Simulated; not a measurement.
**CaNi2: the effect of fixed moment**

Crystal: CaNi2.

```
CELL_PARAMETERS angstrom
0.00000 3.56266 3.56266
3.56266 0.00000 3.56266
3.56266 3.56266 0.00000
ATOMIC_POSITIONS crystal
Ni 0.12500 0.12500 0.62500
Ni 0.12500 0.62500 0.12500
Ni 0.62500 0.12500 0.12500
Ni 0.12500 0.12500 0.12500
Ca 0.75000 0.75000 0.75000
Ca 0.50000 0.50000 0.50000
```

The cell is a database's computed one.

Alike in all runs:

* Program: an electronic-structure code
* Task: single point
* Functional: PBE
* Potentials or basis: built-in PAW
* Cutoff: 420 eV (not typed: the program's choice for these potentials)
* k mesh: 6 × 6 × 6
* Occupations: fermi-dirac, width 0.05 eV

```csv
fixed moment,spin,starting moments,energy over the lowest run (meV/atom),pressure (GPa)
0,"collinear spin, program default start",-,0.0,2.9
1,"collinear spin, ferromagnetic start","[0.25, 0.25, 0.25, 0.25, 0.0, 0.0] μB",5.6,3.2
2,"collinear spin, ferromagnetic start","[0.5, 0.5, 0.5, 0.5, 0.0, 0.0] μB",31.3,4.0
3,"collinear spin, ferromagnetic start","[0.75, 0.75, 0.75, 0.75, 0.0, 0.0] μB",111.9,5.2
4,"collinear spin, ferromagnetic start","[1.0, 1.0, 1.0, 1.0, 0.0, 0.0] μB",228.5,6.7
5,"collinear spin, ferromagnetic start","[1.25, 1.25, 1.25, 1.25, 0.0, 0.0] μB",358.2,8.9
6,"collinear spin, ferromagnetic start","[1.5, 1.5, 1.5, 1.5, 0.0, 0.0] μB",?,?
8,"collinear spin, ferromagnetic start","[2.0, 2.0, 2.0, 2.0, 0.0, 0.0] μB",955.4,14.5
```

Problem. What does the run with fixed moment 6 give?

Solution. Energy over the lowest run 513.9 meV/atom; pressure 10.6 GPa.

Worked out: A parabola through the other rows of the energy over the lowest run, of slope 185 meV/atom per unit of fixed moment there, gives 524.1 meV/atom, against the run's 513.9. A parabola through the other rows of the pressure, of slope 1.97 GPa per unit of fixed moment there, gives 10.2 GPa, against the run's 10.6.

Caveats: the total moment is fixed, so each spin has its own Fermi level; the thresholds are loose for stress.

Run times: 8 timed runs behind this (PBE single point; inputs of 6 atoms) needed 3.8 to 7.5 s of wall time each (median 7 s), on 2 threads of Arm Neoverse V2. Launch command: `dft run input.yaml --threads 2 --pin off --max-ram 5632MiB --backend cpu --events-out ev --progress --plain --runs-dir out`. The hosts were shared, and the program was a development build.
